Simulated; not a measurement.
RbSn₂P₃O₁₂, one structure, two calculations

Cell: a computed structure from the Materials Project (it need not be an observed phase), taken as it stands.

```cif
data_RbSn2P3O12
_symmetry_space_group_name_H-M 'R-3:H'
_symmetry_Int_Tables_number 148
_cell_length_a 8.3352
_cell_length_b 8.3352
_cell_length_c 24.1110
_cell_angle_alpha 90.000
_cell_angle_beta 90.000
_cell_angle_gamma 120.000
loop_
_atom_site_label
_atom_site_type_symbol
_atom_site_symmetry_multiplicity
_atom_site_Wyckoff_symbol
_atom_site_fract_x
_atom_site_fract_y
_atom_site_fract_z
Rb1 Rb 3 b 0.0000 0.0000 0.5000
Rb2 Rb 3 a 0.0000 0.0000 0.0000
Sn3 Sn 6 c 0.0000 0.0000 0.6494
Sn5 Sn 6 c 0.0000 0.0000 0.1555
P P 18 f 0.6209 0.9558 0.4171
O13 O 18 f 0.5941 0.1150 0.4368
O19 O 18 f 0.1770 0.2171 0.6968
O25 O 18 f 0.8253 0.0279 0.4042
O31 O 18 f 0.5633 0.8080 0.4625
```

One atom of each set is listed; the run and its k-mesh use a cell of 36 atoms with edges of 9.37, 9.37, 9.37 Å.

First run. The numbers come from a DFT calculation (PBE, plane waves and PAW, scalar-relativistic, 420 eV cutoff, Γ-centred 3×3×3 k-points, Fermi–Dirac smearing 0.02 eV).

```json
{"site": "Rb1", "V_zz (10²¹ V/m²)": "-7.54", "η": "0.00"}
{"site": "Rb2", "V_zz (10²¹ V/m²)": "-5.40", "η": "0.00"}
{"site": "Sn3", "V_zz (10²¹ V/m²)": "-3.06", "η": "0.00"}
{"site": "Sn5", "V_zz (10²¹ V/m²)": "-2.08", "η": "0.00"}
{"site": "P", "V_zz (10²¹ V/m²)": "0.77", "η": "0.98"}
{"site": "O13", "V_zz (10²¹ V/m²)": "12.10", "η": "0.17"}
{"site": "O19", "V_zz (10²¹ V/m²)": "11.95", "η": "0.22"}
{"site": "O25", "V_zz (10²¹ V/m²)": "11.65", "η": "0.29"}
{"site": "O31", "V_zz (10²¹ V/m²)": "10.90", "η": "0.37"}
```

Second run. The same atoms and settings, except that the functional is r2SCAN and the cutoff is 500 eV.

**Question.** What does the second run give?

**Answer.** 

```json
{"site": "Rb1", "V_zz": "-8.10", "η": "0.00", "change of V_zz": "-0.56"}
{"site": "Rb2", "V_zz": "-5.84", "η": "0.00", "change of V_zz": "-0.44"}
{"site": "Sn3", "V_zz": "-3.01", "η": "0.00", "change of V_zz": "+0.05"}
{"site": "Sn5", "V_zz": "-2.05", "η": "0.00", "change of V_zz": "+0.03"}
{"site": "P", "V_zz": "-0.75", "η": "0.89", "change of V_zz": "–"}
{"site": "O13", "V_zz": "12.14", "η": "0.17", "change of V_zz": "+0.04"}
{"site": "O19", "V_zz": "11.90", "η": "0.21", "change of V_zz": "-0.05"}
{"site": "O25", "V_zz": "11.68", "η": "0.31", "change of V_zz": "+0.03"}
{"site": "O31", "V_zz": "10.90", "η": "0.36", "change of V_zz": "0.00"}
```

The largest change of V_zz along a kept axis is on Rb1, from -7.54 to -8.10. In per cent, |V_zz| changes by +7 to +8 on Rb, -2 to -1 on Sn, 0 on O (all sites that start above 0.5, bar those whose gradient vanishes or changes sign or whose main axis turns by over 40°). On P the largest principal value lies along another axis in the second run, so the two V_zz can't be compared directly. Isomer shifts (Sn against SnO₂, from the density at the nucleus and a line fitted to measured compounds for each functional; the lines scatter by about 0.1 mm/s, so smaller changes between functionals mean little): Sn3 -0.39 → -0.37 mm/s; Sn5 -0.33 → -0.32 mm/s.

Without spin–orbit coupling (the program notes it for Rb and Sn) the gradients can shift by some per cent, and by up to a factor of two, as the program warns.
For the first run: At this cell the PBE pressure is 7 GPa, so with PBE the cell would grow if it were relaxed. The entry's cell may itself be off. The largest force is 0.6 eV/Å, so the atoms aren't at the calculated equilibrium and relaxing them would move these values.
For the second run: With these PAW files V_zz is typically within 2 to 3 % of all-electron values, but misses above 10 % occur on Sn.

Of two timed runs behind this (inputs of 36 atoms), the shorter needed 46 s of wall time and the longer 83 s, on one thread of AMD EPYC 9R14 (Zen 4). Launch command: `dft run input.yaml --threads 1 --pin off --max-ram 2560MiB --backend cpu --events-out ev --progress --plain --runs-dir out`. The hosts were shared with other jobs. The program was a development build.
